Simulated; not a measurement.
YGa2: all-electron results

```
Y Ga
1.0
     4.21100    0.00000    0.00000
    -2.10550    3.64683    0.00000
     0.00000    0.00000    4.11200
Y Ga
1 2
Direct
  0.00000 0.00000 0.00000
  0.33333 0.66667 0.50000
  0.66667 0.33333 0.50000
```

Atoms are numbered in the order listed.

Conventional cell: a = 4.211 Å, b = 4.211 Å, c = 4.112 Å, α = 90.00°, β = 90.00°, γ = 120.00°. Around Y (atom 1) lie 12 Ga at 3.18 Å. Around Ga (atom 2) lie 3 Ga at 2.43 Å.

The cell comes from COD entry 1523309, which wasn't checked; take it as a given geometry.

Spin polarisation is left out, and whether a magnetic state lies lower isn't shown here.

All numbers are computed: DFT, LDA, all-electron LAPW, scalar-relativistic; DFT, LDA, PAW with the program's default frozen-core files, scalar-relativistic.

For LAPW: a Γ-centred 11×11×10 k mesh, Fermi–Dirac smearing of 0.03 eV, basis error target 1 meV/atom, no spin polarisation. PAW takes a cutoff of 420 eV at this cell (files made with PBE, cores remade for this functional). The runs share mesh, smearing and spin set-up. Values come from LAPW unless marked.

```json
{
  "Pressure at this cell": "-5.75 GPa",
  "Band gap": "none: with an odd electron count and no spin polarisation the bands can't all be full, a metal in this set-up (in compounds, spin order or a distortion in a larger cell can open a gap)",
  "Stress xx, yy, zz (compression positive)": "-6.37, -6.37, -4.50 GPa",
  "Density of states at the Fermi level (0.2 eV bin)": "1.28 states/eV per cell",
  "Löwdin charges (with 0.03 e of the cell spilling out of the atomic basis, so their sizes and signs hang on that basis)": "Y1 0.73, Ga2 -0.35 e",
  "Bader charges (from the PAW run)": "Y1 +1.46, Ga2 -0.73 e",
  "Volume per atom": "142.0 bohr³"
}
```

Cost: of two timed runs behind this (inputs of 3 atoms), the shorter needed 28 s of wall time and the longer 1.9 min, on one thread of Arm Neoverse V2. Launch command: `dft run input.yaml --threads 1 --pin off --max-ram 4096MiB --backend cpu --events-out ev --progress --plain --runs-dir out`. The hosts were shared, so the times are rough. The program was a development build.
